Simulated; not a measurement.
## YHg, one cell by several methods

```
CELL_PARAMETERS angstrom
3.66373 0.00000 0.00000
0.00000 3.66373 0.00000
0.00000 0.00000 3.71882
ATOMIC_POSITIONS crystal
Y 0.50000 0.50000 0.50000
Hg 0.00000 0.00000 0.00000
```

Atom numbers follow the list: Y1, Hg2.

The cell is COD entry 1523310, as deposited and not checked against the literature; nothing was relaxed. The listed cell was then made from it by scaling, straining or moving an atom.

Spin polarisation is left out, and whether a magnetic state lies lower isn't shown here.

Spin–orbit coupling is left out, though it moves levels of the heavy atoms by tenths of an eV or more.

All numbers are computed: DFT, PBE, PAW with the program's default frozen-core files, scalar-relativistic; DFT, PBE, all-electron PAW with datasets made for the crystal, scalar-relativistic; DFT, PBE, all-electron LAPW, scalar-relativistic.

For PAW: a Γ-centred 11×11×11 k mesh, Fermi–Dirac smearing of 0.08 eV, cutoff 420 eV, no spin polarisation. The crystal-made all-electron datasets (AE datasets) take a cutoff of 260 eV at this cell. LAPW targets a basis error of 0.25 meV/atom. The runs share mesh, smearing and spin set-up. Plane-wave (PAW) pressures include the program's estimate of the Pulay term.

Stress and pressure are positive in compression.

The change that made this cell: z strained by +1 % at fixed volume.

Spin–orbit coupling is left out, which moves gradients at and beside heavy atoms by some per cent and at worst by a factor of two.

In a metal, gradients converge slowly with the k mesh: the values move by tens of per cent from one mesh to another, at times in sign, so only the comparison on one mesh counts.

| quantity | PAW | AE datasets | LAPW |
| --- | --- | --- | --- |
| pressure (GPa) | 2.57 | 2.56 | 2.56 |
| stress xx (GPa) | 2.72 | 2.72 | 2.72 |
| stress zz (GPa) | 2.25 | 2.25 | 2.25 |
| field gradient Vzz at Hg2 (10²¹ V/m²) | -0.74 | -0.73 | – |

Cost: 3 timed runs behind this (inputs of 2 atoms) took 8.5 to 61 s of wall time each, on one thread (processor not recorded). The program was a development build.
